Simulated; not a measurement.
## AlP: Fe on an Al site

These are results of an electronic-structure code, DFT PBE, scalar-relativistic, plane waves, PAW, not measurements. Settings: 420 eV cutoff, 2×2×2 k-mesh, Gaussian smearing of 0.01 eV, collinear spin.

Host crystal, relaxed:

```
CELL_PARAMETERS angstrom
3.88768 0.00000 0.00000
-1.94384 3.36683 0.00000
0.00000 0.00000 6.38072
ATOMIC_POSITIONS crystal
Al 0.33333 0.66667 0.00004
Al 0.66667 0.33333 0.50004
P 0.33333 0.66667 0.37496
P 0.66667 0.33333 0.87496
```

Supercell of 48 atoms, rows in host cell vectors: 0 -2 1; 2 2 1; -2 0 1. Atoms relax at the host's cell, keeping the symmetry that the supercell leaves at the site. The cell is small, so energies carry finite-size errors of tenths of an eV. The host's Kohn–Sham gap is 1.96 eV. Atoms are taken from and returned to the elements' standard states. Charged cells are corrected for image charges with the computed static dielectric tensor (mean 10.5) and aligned with the host's potential at far atoms (alignment terms reach 0.09 eV). No band-filling term is added, and the Fermi level counts from the host's valence band top.

Defect: Fe on an Al site set at (0.333, 0.667, 0.000) of the host cell. Before relaxation its nearest neighbours are 3 P at 2.38 Å, 1 P at 2.39 Å.

| charge | E_f at the valence band top (eV) | over the neutral state (eV) | moment (μB) | largest move (Å) | atoms near the site |
| --- | --- | --- | --- | --- | --- |
| +1 | 2.30 | 0.02 | 4.00 | 0.07 | 1 P at 2.31 Å, 3 P at 2.32 Å |
| 0 | 2.28 | 0.00 | 5.00 | 0.04 | 1 P at 2.34 Å, 3 P at 2.35 Å |
| -1 | 3.24 | 0.97 | 4.00 | 0.05 | 3 P at 2.34 Å, 1 P at 2.35 Å |

Among the charges computed the stable one is 0 at the valence band top, changing to -1 at 0.97 eV. In charge +1 the extra carrier would gain by moving to a band edge of the host, so it isn't bound in the gap. In charge +1, -1 the cell has partly filled bands: a level of the defect may be part filled, the carrier may sit in the host's bands, or levels may cross between the k points, so transitions that involve it are doubtful.

Cost: 4 runs of about 13 core-minutes in all, on Intel Xeon Platinum 8559C (Emerald Rapids) (shared hosts).